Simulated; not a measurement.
A run of the program is set up as follows.

input.yaml

```yaml
crystal:
  lattice:
    - [1.500843248, 0.8665122532, 5.76671378]
    - [-1.500843248, 0.8665122532, 5.76671378]
    - [0.0, -1.7330245065, 5.76671378]
  atoms:
    - { symbol: Al, position: [0.30673961, 0.30673961, 0.30673961] }
    - { symbol: Al, position: [0.80706128, 0.80706128, 0.80706128] }
    - { symbol: O, position: [0.19349481, 0.19349481, 0.19349481] }
    - { symbol: O, position: [0.41787587, 0.41787587, 0.41787587] }
    - { symbol: O, position: [0.97182741, 0.97182741, 0.97182741] }
kpoints:
  mp_grid: { grid: [10, 10, 10] }
  band_path:
    path:
      - [0.0, 0.0, 0.0]
      - [0.5, 0.0, 0.0]
      - [0.5, 0.1817189146, -0.1817189146]
    npoints: 8
scf:
  occupations: { method: fermi_dirac, width: 0.05 }
hamiltonian:
  xc: lda
  pseudopotentials: { kind: all_electron, lapw: { basis_error: 0.002 } }
output:
  forces: true
  stress: true
  eigenvalues: true
```

Potentials or basis: all-electron LAPW, scalar-relativistic.

The run is started by

```sh
$ dft run input.yaml --threads 4 --pin off --max-ram 12288MiB --backend cpu --events-out ev --progress --plain --runs-dir out
```

Q: Estimate the band gap along the path.

A: 4.22 eV, direct.

Q: Predict the largest force.

A: 0.018 eV/Å.

Q: What does it give for the pressure?

A: -3.6 GPa.

Q: Predict the band gap on the k mesh.

A: 4.22 eV, direct.

Stress tensor (GPa, compression positive):
```
-3.30  0.00  0.00
 0.00 -3.30  0.00
 0.00  0.00 -4.33
```

LDA gaps usually lie below the measured ones, often by a third to a half.

Timing: the LDA band structure behind this (5 atoms in its input) took 20 s on 4 threads of Intel Xeon 6975P-C (Granite Rapids), with a peak memory of 0.72 GiB. The host was shared with other jobs. The program was a development build.
